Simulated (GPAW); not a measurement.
# GaN (F-43m) in GPAW: further runs

One crystal, GaN, is run at these levels: rSCAN, PBEsol; tasks: equation of state, elastic constants.

All numbers are computed with GPAW 26.7.0; they aren't measurements. Logs are shortened: lines on timing, memory, paths and dates and some standing lists are left out, and cuts for length are marked. The log counts tension as positive stress, the text compression.

## Step 1: The crystal as given

The structure is cubic, space group F-43m (No. 216). The conventional cell has a = 4.507 Å, b = 4.507 Å, c = 4.507 Å, α = 90.00°, β = 90.00°, γ = 90.00°. Ga (site symmetry -43m) is surrounded by 4 N at 1.95 Å. Around N (site symmetry -43m) lie 4 Ga at 1.95 Å.

The cell is a database's computed one.

## Step 2: Equation of state, rSCAN

Input file run.py:

```python
from ase.eos import EquationOfState
from ase.io import Trajectory, read
from ase.units import GPa
from gpaw import GPAW, PW

atoms = read('POSCAR')

traj = Trajectory('eos.traj', 'w')
volumes, energies = [], []
for x in [0.94, 0.96, 0.98, 1.0, 1.02, 1.04, 1.06]:
    a = atoms.copy()
    a.set_cell(atoms.cell * x**(1 / 3), scale_atoms=True)
    calc = GPAW(mode=PW(800),
                xc='MGGA_X_RSCAN+MGGA_C_RSCAN',
                kpts={'size': (10, 10, 10), 'gamma': True},
                occupations={'name': 'fermi-dirac', 'width': 0.05},
                nbands=11,
                convergence={'density': 1e-05, 'energy': 1e-05},
                maxiter=150,
                txt=f'eos-{x:.2f}.txt')
    a.calc = calc
    energies.append(a.get_potential_energy(force_consistent=True))
    volumes.append(a.get_volume())
    p = -a.get_stress()[:3].mean() / GPa
    calc.write(f'eos-{x:.2f}.gpw')
    traj.write(a)
    print(f'{x:.2f} {volumes[-1]:10.4f} A^3 {energies[-1]:14.6f} eV {p:9.3f} GPa', flush=True)

v0, e0, B = EquationOfState(volumes, energies, eos='birchmurnaghan').fit()
print(f'V0 = {v0:.4f} A^3, E0 = {e0:.6f} eV, B0 = {B / GPa:.2f} GPa')
```

Input file POSCAR:

```
GaN
1.0
    0.0000000000      2.2535006075      2.2535006075
    2.2535006075      0.0000000000      2.2535006075
    2.2535006075      2.2535006075      0.0000000000
Ga N
1 1
Direct
    0.0000000000      0.0000000000      0.0000000000
    0.2500000000      0.2500000000      0.2500000000
```

Potentials or basis: GPAW PAW data sets (gpaw-data 1.2.1), pw.

Command:

```
$ OMP_NUM_THREADS=1 python run.py
```

What it wrote:

```text
__  _  _
 | _ |_)|_||  |
 |__||  | ||/\| - 26.7.0

Input parameters:
  mode=PW(ecut=800.0),
  convergence={'density': 1e-05, 'energy': 1e-05},
  kpts=MonkhorstPack(size=(10, 10, 10), gamma=True),
  maxiter=150,
  nbands=11,
  occupations=Occupations(name='fermi-dirac', width=0.05),
  xc=XC(name='MGGA_X_RSCAN+MGGA_C_RSCAN')

Diagonalizing LCAO Hamiltonian
Converting LCAO to pw mode

           N
       Ga

Atoms  # Å, Bohr magnetons
|   | symbol |        x |        y |        z |    initial magnetic moments |
|---|--------|----------|----------|----------|-----------------------------|
| 0 |     Ga | 0.000000 | 0.000000 | 0.000000 | ( 0.0000,  0.0000,  0.0000) |
| 1 |      N | 1.103749 | 1.103749 | 1.103749 | ( 0.0000,  0.0000,  0.0000) |

Unit cell  # Å
| periodic |        x |        y |        z |  lengths |    angles |
|----------|----------|----------|----------|----------|-----------|
|      yes | 0.000000 | 2.207498 | 2.207498 | 3.121873 | 60.000000 |
|      yes | 2.207498 | 0.000000 | 2.207498 | 3.121873 | 60.000000 |
|      yes | 2.207498 | 2.207498 | 0.000000 | 3.121873 | 60.000000 |

Number of symmetries: 24
Symmetry operations  # r_c * U_cc + t_c -> r_c
|    | kind |            matrix            |
|----|------|------------------------------|
|  0 |  E   |  1, 0, 0,  0, 1, 0,  0, 0, 1 |
|  1 |  σ   |  1, 0, 0,  0, 0, 1,  0, 1, 0 |
|  2 |  σ   |  1, 0,-1,  0, 1,-1,  0, 0,-1 |
|  3 |  C3  |  1, 0,-1,  0, 0,-1,  0, 1,-1 |
|  4 |  C3  |  1,-1, 0,  0,-1, 1,  0,-1, 0 |
|  5 |  σ   |  1,-1, 0,  0,-1, 0,  0,-1, 1 |
|  6 |  σ   |  0, 1, 0,  1, 0, 0,  0, 0, 1 |
|  7 |  C3  |  0, 1, 0,  0, 0, 1,  1, 0, 0 |
|  8 |  C2  |  0, 1,-1,  1, 0,-1,  0, 0,-1 |
|  9 |  S4  |  0, 1,-1,  0, 0,-1,  1, 0,-1 |
| 10 |  C3  |  0, 0, 1,  1, 0, 0,  0, 1, 0 |
| 11 |  σ   |  0, 0, 1,  0, 1, 0,  1, 0, 0 |
| 12 |  S4  |  0, 0,-1,  1, 0,-1,  0, 1,-1 |
| 13 |  C3  |  0, 0,-1,  0, 1,-1,  1, 0,-1 |
| 14 |  S4  |  0,-1, 1,  1,-1, 0,  0,-1, 0 |
| 15 |  C2  |  0,-1, 1,  0,-1, 0,  1,-1, 0 |
| 16 |  C3  |  0,-1, 0,  1,-1, 0,  0,-1, 1 |
| 17 |  S4  |  0,-1, 0,  0,-1, 1,  1,-1, 0 |
| 18 |  S4  | -1, 1, 0, -1, 0, 1, -1, 0, 0 |
| 19 |  C3  | -1, 1, 0, -1, 0, 0, -1, 0, 1 |
| 20 |  C3  | -1, 0, 1, -1, 1, 0, -1, 0, 0 |
| 21 |  S4  | -1, 0, 1, -1, 0, 0, -1, 1, 0 |
| 22 |  σ   | -1, 0, 0, -1, 1, 0, -1, 0, 1 |
| 23 |  C2  | -1, 0, 0, -1, 0, 1, -1, 1, 0 |

BZ-sampling:
  Number of BZ points: 1000
  Number of IBZ points: 47

  Monkhorst-Pack size: [10, 10, 10]
  Monkhorst-Pack shift: [0.05, 0.05, 0.05]

K-points  # in reciprocal-cell coordinates
|     |                                coordinates |     weight |
|-----|--------------------------------------------|------------|
|   0 | (  0.00000000,   0.00000000,   0.00000000) | 0.00100000 |
|   1 | (  0.10000000,   0.10000000,   0.00000000) | 0.00600000 |
|   2 | (  0.10000000,   0.10000000,   0.10000000) | 0.00800000 |
|   3 | (  0.20000000,   0.10000000,   0.10000000) | 0.01200000 |
|   4 | (  0.20000000,   0.20000000,   0.00000000) | 0.00600000 |
|   5 | (  0.20000000,   0.20000000,   0.10000000) | 0.02400000 |
|   6 | (  0.20000000,   0.20000000,   0.20000000) | 0.00800000 |
|   7 | (  0.30000000,   0.20000000,   0.10000000) | 0.02400000 |
|   8 | (  0.30000000,   0.20000000,   0.20000000) | 0.02400000 |
|   9 | (  0.30000000,   0.30000000,   0.00000000) | 0.00600000 |
| ... |                                            |            |
|  46 | (  0.50000000,   0.50000000,   0.50000000) | 0.00400000 |

Plane wave coefficients: 1117
Cutoff: 800.0 eV

Spin-components: 1 (collinear spins)
Bands:           11
Projectors:      10
Spin-degeneracy: 2
Datatype:        complex128

Parallelization:
  kpt:    1
  domain: 1
  band:   1

Density:
  Valence electrons: 8.0
  Components: 1
  Grid points: [21 21 21]
  Charge: 0.0  # |e|

Potential:
  Grid points: [21 21 21]

species:
  Ga:
    name:    Gallium
    Z:       31.0
    valence: 3
    core:    28
    charge:  0.0  # [|e|]
    compensation charges:
      type: gauss
      rc: 0.37  # [Å]
      lmax: 2
    cutoffs:
      filter: 2.06  # [Å]
      core: 4.17  # [Å]
    projectors
    | kind |    occ | energy [eV] | rcut [Å] |
    |------|--------|-------------|----------|
    |   4s |  2.000 |      -8.945 |    1.164 |
    |   4p |  1.000 |      -2.580 |    1.164 |
    |    s |        |      18.266 |    1.164 |
    |    p |        |      24.631 |    1.164 |
    |    d |        |       0.000 |    1.164 |

    Using partial waves for Ga as LCAO basis

  N:
    name:    Nitrogen
    Z:       7.0
    valence: 5
    core:    2
    charge:  0.0  # [|e|]
    compensation charges:
      type: gauss
      rc: 0.18  # [Å]
      lmax: 2
    cutoffs:
      filter: 1.11  # [Å]
      core: 0.96  # [Å]
    projectors
    | kind |    occ | energy [eV] | rcut [Å] |
    |------|--------|-------------|----------|
    |   2s |  2.000 |     -18.583 |    0.603 |
    |   2p |  3.000 |      -7.089 |    0.529 |
    |    s |        |       8.629 |    0.603 |
    |    p |        |      20.123 |    0.529 |
    |    d |        |       0.000 |    0.577 |

    Using partial waves for N as LCAO basis

Reference energy: -54366.393033  # eV

eigensolver:
  PPCG
  Converge bands: occupied
  niter=2

density mixing:
  MSR1-Mixer
  Pratt-step length: 0.05
  Maximum mixing coefficient: 0.75
  Old densities: 10
  SVD Regularization: 0.005
  Good broyden scale: 1.0
  Trust region scale: 1.0
  Backstep threshold: 4.0
  History deletion threshold: 6.0
  Fourier metric: weight=20.0, sigma=0.015

occupation numbers:
  Fermi-Dirac:
    width: 0.0500  # eV

poisson solver:
  ecut: 6400.0  # eV

xc functional:
  name: MGGA_X_RSCAN+MGGA_C_RSCAN with 2 nearest neighbor stencil

convergence criteria:
- Maximum integral of absolute [dens]ity change: 1e-05 electrons / valence electron
- Maximum [total energy] change in last 3 cyles: 1e-05 eV / valence electron
- Maximum integral of absolute [eigenst]ate change: 4e-08 eV^2 / valence electron
maximum number of iterations: 150

SCF iterations
|iter     | |      energy | eigst |  dens |
|---------|-|-------------|-------|-------|
|iter:   1| |  -34.257659 | -0.16 |       |
|iter:   2| |  -30.386579 | -1.27 | -0.57 |
|iter:   3| |  -29.336154 | -0.67 | -0.62 |
|iter:   4| |  -29.379947 | -2.18 | -1.23 |
|iter:   5| |  -29.385002 | -3.00 | -1.57 |
|iter:   6| |  -29.384929 | -4.69 | -2.61 |
|iter:   7| |  -29.384938c| -5.83 | -3.12 |
|iter:   8| |  -29.384938c| -7.70c| -4.11 |
|iter:   9| |  -29.384938c| -7.56c| -4.59 |
|iter:  10| |  -29.384938c| -8.74c| -5.84c|

Converged in 10 steps
Energy contributions relative to reference atoms: (reference = -54366.393033)

Energy contributions:
  Kinetic:          43.827081
  Coulomb:         -37.671942
  Zero:              0.135822
  External:          0.000000
  Xc:              -35.675899
  Entropy:          -0.000000
  Spinorbit:         0.000000
  ----------------------------
  Free energy:     -29.384938
  Extrapolated:    -29.384938

dipole moment: (-12.300033, -12.300033, -12.300033)  # |e|*Ang

Fermi level: 7.720
Eigenvalues  # (at kpt = [0.000, 0.000, 0.000])
| band index |      eig [eV] | occ [0-2] |
|------------|---------------|-----------|
|          0 |       -10.345 |     2.000 |
|          1 |         6.803 |     2.000 |
|          2 |         6.804 |     2.000 |
|          3 |         6.804 |     2.000 |
|          4 |         9.559 |     0.000 |
|          5 |        18.346 |     0.000 |
|          6 |        18.346 |     0.000 |
|          7 |        18.346 |     0.000 |
|          8 |        26.172 |     0.000 |
|          9 |        26.206 |     0.000 |
|         10 |        26.323 |     0.000 |

Gap: 2.755 eV
Transition (v -> c):
  (s=0, k=0, n=3, [0.00, 0.00, 0.00]) -> (s=0, k=0, n=4, [0.00, 0.00, 0.00])
No difference between direct/indirect transitions

Stress tensor  # eV/Ang^3
|         x |         y |         z |
|-----------|-----------|-----------|
| -0.132759 |  0.000000 |  0.000000 |
|  0.000000 | -0.132759 |  0.000000 |
|  0.000000 |  0.000000 | -0.132759 |

# Writing to eos-0.94.gpw (mode='')
```

Wall time 5.4 min (1 thread of Arm Neoverse V1, shared host); peak memory 0.5 GiB.

What came out:

| Property | Result |
| --- | --- |
| Equilibrium volume | 11.70 Å³/atom (rough: see the caveat) |
| Bulk modulus | 214 GPa (rough) |

Energy against volume, from the lowest point:
| volume (Å³/atom) | energy (meV/atom) |
| --- | --- |
| 10.757 | 59.81 |
| 10.986 | 33.00 |
| 11.215 | 14.76 |
| 11.444 | 4.02 |
| 11.673 | 0.00 |
| 11.902 | 2.19 |
| 12.131 | 9.72 |

Caveat: the data sets keep Ga 3d, Li 1s and Be 1s frozen, and some such compounds lay over 1.5 % in volume off other programs; the PAW data sets were made with another functional, which shifts forces and pressure a little.

[end of part 1 of 2]
